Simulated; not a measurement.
## Structures of Nb2O5: which is lowest?

Plane-wave DFT with scalar-relativistic PAW potentials, cutoff 420 eV, Γ-centred meshes chosen by cell and gap, Gaussian smearing with energies taken to zero width. Every cell was relaxed (cell and atoms) in a run of its own, within the symmetry of its start. Functional: PBE.

Relaxed structures (starts from databases or built by putting these elements on another compound's sites):
A. C2/c, 14 atoms in the computed cell, a = 12.879 Å, b = 4.946 Å, c = 5.643 Å, β = 103.7°; sites (symmetry × multiplicity) Nb 1 × 8, O 1 × 8 + 1 × 8 + 2 × 4; start: database
B. Cmmm, 7 atoms in the computed cell, a = 3.852 Å, b = 13.178 Å, c = 3.881 Å; sites (symmetry × multiplicity) Nb m2m × 4, O m2m × 4 + m2m × 4 + mmm × 2; start: built

Rank them by energy. Could pressure change the order?

```csv
structure,group,E − E(lowest) (meV/atom),V (Å³/atom),gap on mesh (eV)
A,C2/c,0.0,12.47,2.63
B,Cmmm,8.3,14.07,1.55
```

A is lowest, 8 meV/atom under B. The lowest is also the densest of these, so pressure wouldn't bring one of the others in at first order. Other structures may lie lower than all of these, and vibrations aren't counted.

Time and hardware: of two timed runs behind this (PBE cell relaxation; inputs of 7 to 14 atoms), the shorter took 1.8 min of wall time and the longer 2.8 min, on 1 to 2 threads of Intel Xeon Platinum 8488C (Sapphire Rapids) or Intel Xeon at 2.5 GHz (Skylake/Cascade Lake). The hosts were shared, so the times are rough. The program was a development build.
